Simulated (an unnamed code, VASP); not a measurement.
Two plane-wave programs on TiSi

```
CELL_PARAMETERS angstrom
1.81618 -2.11762 0.00000
1.81618 2.11762 0.00000
0.00000 0.00000 3.80393
ATOMIC_POSITIONS crystal
Ti 0.50000 0.50000 0.02629
Si 0.00000 0.00000 0.50000
```

The cell comes from a database or a generator and needn't be the stable form of this composition.

Alike in both runs: task single point; functional PBE; k mesh 15 × 15 × 11; occupations gaussian, width 0.02 eV; no spin polarisation.

|  | VASP | unnamed code |
| --- | --- | --- |
| version | VASP 6.6.1 | unnamed code |
| potentials or method | VASP PAW PBE potentials, release 64 (Ti_sv, Si) | scalar-relativistic, plane waves, PAW |
| plane-wave cutoff (eV) | 520 | 600 |
| valence electrons in the cell | 16 | 16 |

The unnamed code gave:

| Property | Result |
| --- | --- |
| pressure (GPa) | 0.8 |
| largest component of the traceless stress (GPa) | 0.75 |
| rms of the force components (eV/Å) | 0.468 |

Task: Estimate VASP's values.

Result: Pressure (GPa): 0.6; largest component of the traceless stress (GPa): 0.79; rms of the force components (eV/Å): 0.469.

Atom by atom the forces differ by 0.001 eV/Å (rms over components). The functional is the same, so the differences come from potentials, cutoffs and numerics. The unnamed code warned: «stress_scf_threshold_loose».

How long it took:

|  | VASP | unnamed code |
| --- | --- | --- |
| wall time | not given | 10 s |
| run on | 1 core | 2 threads |
| processor | Intel Xeon Platinum 8488C (Sapphire Rapids) | Arm Neoverse V1 |
| launch command | `mpirun -np 1 vasp_std > vasp.out` | `dft run input.yaml --threads 2 --pin off --max-ram 4096MiB --backend cpu --events-out ev --progress --plain --runs-dir out` |

Each run was timed once on a host shared with other jobs, which can slow it. A time includes anything else that the run computed. The unnamed code was a development build.
